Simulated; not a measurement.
**PbSe: stiffness from a series of strains**

```yaml
crystal:
  lattice:
    - [0.00000, 3.06215, 3.06215]
    - [3.06215, 0.00000, 3.06215]
    - [3.06215, 3.06215, 0.00000]
  atoms:
    - { symbol: Pb, position: [0.00000, 0.00000, 0.00000] }
    - { symbol: Se, position: [0.50000, 0.50000, 0.50000] }
```

Atoms are numbered in the order listed.

The conventional cell has a = 6.124 Å, b = 6.124 Å, c = 6.124 Å, α = 90.00°, β = 90.00°, γ = 90.00°. Pb (atom 1) is surrounded by 6 Se at 3.06 Å. Se (atom 2) has 6 Pb at 3.06 Å as nearest neighbours.

The cell is COD entry 9008695, as deposited and not checked against the literature; nothing was relaxed.

No spin–orbit coupling, which matters for the heavy atoms here.

The calculation used DFT, PBE, all-electron LAPW, scalar-relativistic.

Sampling and basis: a Γ-centred 9×9×9 k mesh, Fermi–Dirac smearing of 0.01 eV, basis error target 0.25 meV/atom, no spin polarisation.

The strain is applied along the Cartesian axes of the cell as listed (γ is the engineering shear, twice εxy = εyz = εzx). Fractional coordinates are held (clamped ions).

σ is the change of stress from the unstrained cell, whose pressure is 2.33 GPa (positive in compression); in σ tension is positive, so slopes are stress–strain coefficients at that pressure.

Only quantities that a quadratic follows smoothly over the whole series are listed; rougher ones are left out.

```csv
γ,σxy (GPa)
-0.0300,-0.47
-0.0100,-0.17
0.0000,0.00
0.0100,0.17
0.0200,0.35
0.0300,0.54
```

(1) Fit the series and read off the stiffness at zero strain.

(2) One run, at γ = -0.0200, is withheld. Predict its row.

Results:

(1) Least-squares fits y = p0 + p1 x + p2 x² to the rows give σxy (GPa): p1 = 16.8, p2 = 42. So C44 (clamped ions) = 17 GPa.

(2) The fits give -0.32; the run gave -0.32.

Timing: 7 timed runs behind this (inputs of 2 atoms) took 36 to 51 s of wall time each (median 37 s), on one thread of Arm Neoverse V1 (where recorded). Some hosts were shared, so the times are rough. The program was a development build.
